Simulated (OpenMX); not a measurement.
**CuCl in OpenMX: the effect of dispersion**

The system is CuCl.

```xyz
4
Lattice="3.9100 0.0000 0.0000 -1.9550 3.3862 0.0000 0.0000 0.0000 6.4200" Properties=species:S:1:pos:R:3 pbc="T T T"
Cu    1.9550    1.1287    3.2100
Cu    0.0000    2.2574    0.0000
Cl    1.9550    1.1287    5.6817
Cl    0.0000    2.2574    2.4717
```

Alike in all runs:

- Program: OpenMX 3.8.5
- Task: single point
- Functional: PBE
- Potentials or basis: OpenMX 2013 PBE set, Cu6.0H-s3p2d2, Cl7.0-s2p2d1f1, grid cutoff 500 Ry
- k mesh: 7 × 7 × 3
- Occupations: fermi-dirac, width 0.05 eV
- Spin: no spin polarisation

Question: One run gave: pressure -0.9 GPa. Which dispersion did it use?
A. D3
B. D4
C. none
D. D3(BJ)

Answer: C.

```tsv
dispersion	pressure (GPa)
none	-0.9
D3	-2.9
D3(BJ)	-3.0
D4	-3.0
```

Caveats: the real-space grid is too coarse here: the forces don't sum to zero and aren't listed, and the energy moves when atoms move against the grid; the basis of atomic orbitals isn't converged, which shifts pressures, moduli and gaps.

Wall time of the runs with 4 atoms in the input: PBE single point, 2 min; PBE+D3 single point, 2 min; PBE+D3(BJ) single point, 2 min; PBE+D4 single point, 2.1 min. They ran on one thread of Arm Neoverse V1. Each time covers all that its run computed. The hosts were shared with other jobs, which can slow a run.
